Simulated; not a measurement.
# Cs2LiYCl6 (Fm-3m): the equilibrium volume

Aim: the volume at which the pressure of Cs2LiYCl6 (Fm-3m) vanishes.

Computed with an electronic-structure code (DFT PBEsol, scalar-relativistic, plane waves, PAW, unless a step's input says otherwise).

4 further runs of the same task are left out: 1 that didn't finish, 3 set aside as unsound or not needed. Runs told in other sessions of the task aren't counted.

## 1. Starting point

Symmetry: Fm-3m, No. 225, cubic system. The conventional cell has a = 10.628 Å, b = 10.628 Å, c = 10.628 Å, α = 90.00°, β = 90.00°, γ = 90.00°. Around Cs (site symmetry -43m) lie 12 Cl at 3.76 Å. Li (site symmetry m-3m) is surrounded by 6 Cl at 2.66 Å. Y (site symmetry m-3m) has 6 Cl at 2.65 Å in its first shell of neighbours. Cl (site symmetry 4mm) has 1 Y at 2.65 Å and 1 Li at 2.66 Å and 4 Cs at 3.76 Å in its first shell of neighbours.

Coordinates:

```cif
data_structure
_symmetry_space_group_name_H-M 'Fm-3m'
_symmetry_Int_Tables_number 225
_cell_length_a 10.6277
_cell_length_b 10.6277
_cell_length_c 10.6277
_cell_angle_alpha 90.000
_cell_angle_beta 90.000
_cell_angle_gamma 90.000
_cell_volume 1200.36
loop_
_atom_site_label
_atom_site_type_symbol
_atom_site_symmetry_multiplicity
_atom_site_Wyckoff_symbol
_atom_site_fract_x
_atom_site_fract_y
_atom_site_fract_z
_atom_site_occupancy
Cs1 Cs 8 c 0.25000 0.25000 0.75000 1
Li1 Li 4 b 0.50000 0.00000 0.00000 1
Y1 Y 4 a 0.00000 0.00000 0.00000 1
Cl1 Cl 24 e 0.24968 0.00000 0.00000 1
```

## 2. The first run (PBEsol, 4×4×4 mesh)

File input.yaml:

```yaml
crystal:
  lattice:
    - [0.0, 5.31383, 5.31383]
    - [5.31383, 0.0, 5.31383]
    - [5.31383, 5.31383, 0.0]
  atoms:
    - { symbol: Cs, position: [0.75, 0.75, 0.75] }
    - { symbol: Cs, position: [0.25, 0.25, 0.25] }
    - { symbol: Li, position: [0.5, 0.5, 0.5] }
    - { symbol: "Y", position: [0.0, 0.0, 0.0] }
    - { symbol: Cl, position: [0.750319, 0.249681, 0.249681] }
    - { symbol: Cl, position: [0.249681, 0.249681, 0.750319] }
    - { symbol: Cl, position: [0.249681, 0.750319, 0.750319] }
    - { symbol: Cl, position: [0.249681, 0.750319, 0.249681] }
    - { symbol: Cl, position: [0.750319, 0.249681, 0.750319] }
    - { symbol: Cl, position: [0.750319, 0.750319, 0.249681] }
basis:
  ecutwfc: 420
kpoints:
  mp_grid: { grid: [4, 4, 4] }
hamiltonian:
  xc: pbesol
scf:
  occupations: { method: gaussian, width: 0.1 }
output:
  forces: true
  stress: true
  eigenvalues: true
```

Launch:

```console
dft run input.yaml --threads 8 --pin off --max-ram 16384MiB --backend cpu --events-out ev --progress --plain --runs-dir out
```

Further steps of the session: Relaxing cell and atoms.

What does the calculation give? Wanted: volume; pressure; conventional cell; gap on the mesh.

The runs gave:

```
         quantity                                                                         value
           volume                                                                27.838 Å³/atom
         pressure                                                                     -0.03 GPa
conventional cell  a = 10.365 Å, b = 10.365 Å, c = 10.365 Å, α = 90.00°, β = 90.00°, γ = 90.00°
  gap on the mesh                                                                       4.84 eV
```

Over the 2 runs shown the cell moved from 30.01 to 27.84 Å³/atom, a change of -7.2 %, where the pressure is zero within 0.03 GPa.

These are semilocal Kohn-Sham gaps, which aren't the measured quantity. Such gaps usually fall short of the measured ones.

Wall-clock times with 10 atoms in the input: PBEsol single point, 1.3 s; PBEsol cell relaxation, 7.1 s. They ran on 8 threads of Arm Neoverse V2. The times give a sense of scale, and aren't a controlled comparison. The hosts were shared with other jobs. The program was a development build.
